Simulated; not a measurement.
**EuZn2Sb2**

The computed numbers are results of r²SCAN, scalar-relativistic (collinear spin) in a plane-wave PAW code at 500 eV, Γ-centred 8×8×4 mesh, 0.05 eV Gaussian smearing. The datasets are the program's generated set soft_2.

```
Eu Sb Zn
1.0
     4.50775    0.00000    0.00000
    -2.25388    3.90383    0.00000
     0.00000    0.00000    7.50034
Eu Sb Zn
1 2 2
Direct
  0.00000 0.00000 0.00000
  0.66667 0.33333 0.73369
  0.33333 0.66667 0.26631
  0.66667 0.33333 0.36277
  0.33333 0.66667 0.63723
```

The chain of runs began from a structure of the Materials Project database, expanded in volume; all values here are this work's own. Such entries can be computed or ordered models and not known phases.

* Space group: P-3m1 (No. 164)
* Volume: 26.40 Å³/atom
* Band gap: zero (metallic)
* Density of states at the Fermi level: about 0.08 states/(eV·atom) (so small a value isn't resolved on this mesh)
* Magnetic state: ferromagnetic (the only order tried)
* Site spin moments: Eu 6.89 μB
* Spin moment of the cell: 6.97 μB
* f electrons (orthogonalised atomic orbitals): Eu 6.94
* Formation energy from the elements (0 K, uncorrected): -0.61 eV/atom
* Pressure derivative B0′: 4.3

Task: What does r²SCAN give for the bulk modulus (Birch–Murnaghan)?

Result: 49 GPa.

Task: Fill in the Bader charges (r²SCAN).

Result: Eu 1.34; Sb -1.03; Zn 0.36 e.

Hund's first rule gives Eu²⁺ with 7 f electrons 7 unpaired spins, a spin moment of 7 μB; the run has 6.89 μB on Eu (atomic spheres) and 6.94 f electrons on orthogonalised orbitals. The moment is close to the ion's, so in this run the shell is localised and nearly fully polarised.

Formal charges Eu²⁺, Sb³⁻, Zn²⁺ leave Eu²⁺ with an open 4f⁷ shell. The run still finds no gap: within 0.1 eV of the Fermi level the projected states are 58 % Eu 4f, 21 % Sb 5p.

**What was measured.** From “Observation of paramagnetic spin-degeneracy lifting in EuZn2Sb2”, 2024, arxiv:2407.14481, for a bulk crystal of EuZn2Sb2: lattice constant a 4.4873 ± 0.0005 Å; lattice constant c 7.612 ± 0.001 Å.

**Against experiment.** Measured lattice constant a of EuZn2Sb2: 4.4873 Å (“Observation of paramagnetic spin-degeneracy lifting in EuZn2Sb2”, 2024, arxiv:2407.14481). This calculation gives 4.508 Å (+0.5 %). 2 values of this kind are on record (4.4852 to 4.4873 Å); this one was drawn at random, those with a stated uncertainty first. Against the measured lattice constant c of EuZn2Sb2, 7.612 Å (“Observation of paramagnetic spin-degeneracy lifting in EuZn2Sb2”, 2024, arxiv:2407.14481), the calculated 7.500 Å is off by -1.5 %. 2 values of this kind are on record (7.593 to 7.612 Å); this one was drawn at random, those with a stated uncertainty first. The calculation is for a static lattice, without zero-point motion or thermal expansion.

Without a U the 4f levels of Eu lie too near the Fermi level, so their share of the states there, and what hangs on it, is overstated. Scalar-relativistic only: spin–orbit splittings of the heavy atoms' levels are missing. The run wasn't fully tested for a lower electronic state. Site moments are of spin, integrated over atomic spheres. No antiparallel order was tried.

Cost: 6 of the runs behind this (inputs of 5 atoms) took 72 to 83 s of wall time each (median 76 s), on 4 threads of Arm Neoverse V2. Launch command: `dft run input.yaml --threads 4 --pin off --max-ram 7168MiB --backend cpu --events-out ev --progress --plain --runs-dir out`. The hosts were shared, and the program was a development build.
